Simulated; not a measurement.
WN2:

```
W N
1.0
     2.91641    0.00000    0.00000
    -1.45821    2.52569    0.00000
     0.00000    0.00000    3.90111
W N
1 2
Direct
  0.66667 0.33333 0.50000
  0.00000 0.00000 0.18175
  0.00000 0.00000 0.81825
```

The cell comes from a database or a generator and needn't be the stable form of this composition.

Program: an electronic-structure code. Alike in all runs: task band structure; potentials or basis built-in PAW; no spin polarisation; cell as given; k mesh 10 × 10 × 7; smearing fermi-dirac 0.05 eV.

Problem. Order these runs on this cell by their pressure, lowest first.
A. level RPBE; cutoff (eV) 420
B. level r2SCAN; cutoff (eV) 500
C. level PBEsol; cutoff (eV) 420
D. level BLYP; cutoff (eV) 420
E. level LDA; cutoff (eV) 420

Solution. E (-12.9 GPa), C (-6.1 GPa), B (-2.5 GPa), A (8.3 GPa), D (15.0 GPa).

Caveats: the PAW data sets come from PBE, with cores solved anew for the run's functional, which leaves a small shift of forces and pressure.

Runs at the PBE level aren't shown here.

Timing: 5 timed runs behind this (inputs of 3 atoms) took 3.6 to 6.6 s of wall time each (median 4.5 s), on 2 threads of Intel Xeon at 2.7 GHz. The hosts were shared with other jobs. The program was a development build.
